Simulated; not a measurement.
Runs of the program on HfTe2. Symmetry: P-3m1, No. 164, trigonal system. Conventional cell: a = 3.992 Å, b = 3.992 Å, c = 7.032 Å, α = 90.00°, β = 90.00°, γ = 120.00°. Hf (site symmetry -3m) is surrounded by 6 Te at 2.89 Å. Te (site symmetry 3m) is surrounded by 3 Hf at 2.89 Å. The cell is a database's computed one.

```tsv
task	level	potentials or basis	cell	cutoff (eV)	points for each segment of the path	gap on the mesh (eV)	pressure (GPa)	relaxed volume (Å³/atom)
band structure	revPBE	built-in PAW	as given	420	14	none	(a)	-
relaxation of cell and atoms	PBEsol+D4	built-in PAW	relaxed	420	-	-	0.0	27.51
relaxation of cell and atoms	PBE+D3(BJ)	built-in PAW	relaxed	420	-	-	0.0	28.65
relaxation of cell and atoms	rPW86-PBE	built-in PAW	relaxed	420	-	none	0.0	35.08
```

Alike in all rows: no spin polarisation; k mesh 8 × 8 × 4; smearing fermi-dirac 0.05 eV.

**Question.** Fill in the values left out.

**Answer.** (a) 1.9.

Caveats: the PAW data sets come from PBE, with cores solved anew for the run's functional, which leaves a small shift of forces and pressure (some runs); the plane-wave basis is chosen anew once the cell has moved, so the energies of steps on either side of that aren't comparable (some runs); spin-orbit coupling is left out, which moves the levels of the heavy elements (some runs); this functional lacks dispersion, which binds the layers, so the pressure and a relaxed spacing across them are unreliable (some runs).

A k mesh can miss the band edges, and the runs leave out spin-orbit coupling on Hf, Te.

A gap of «none» marks a metal or a gap under the smearing width.

Wall time of the runs with 3 atoms in the input: revPBE band structure, 7.2 s; PBEsol+D4 cell relaxation, 19 s; PBE+D3(BJ) cell relaxation, 20 s; rPW86-PBE cell relaxation, 28 s. They ran on 2 threads of Arm Neoverse V1. Launch command: `dft run input.yaml --threads 2 --pin off --max-ram 5120MiB --backend cpu --events-out ev --progress --plain --runs-dir out`. Each time covers all that its run computed. The hosts were shared, so the times are rough. The program was a development build.
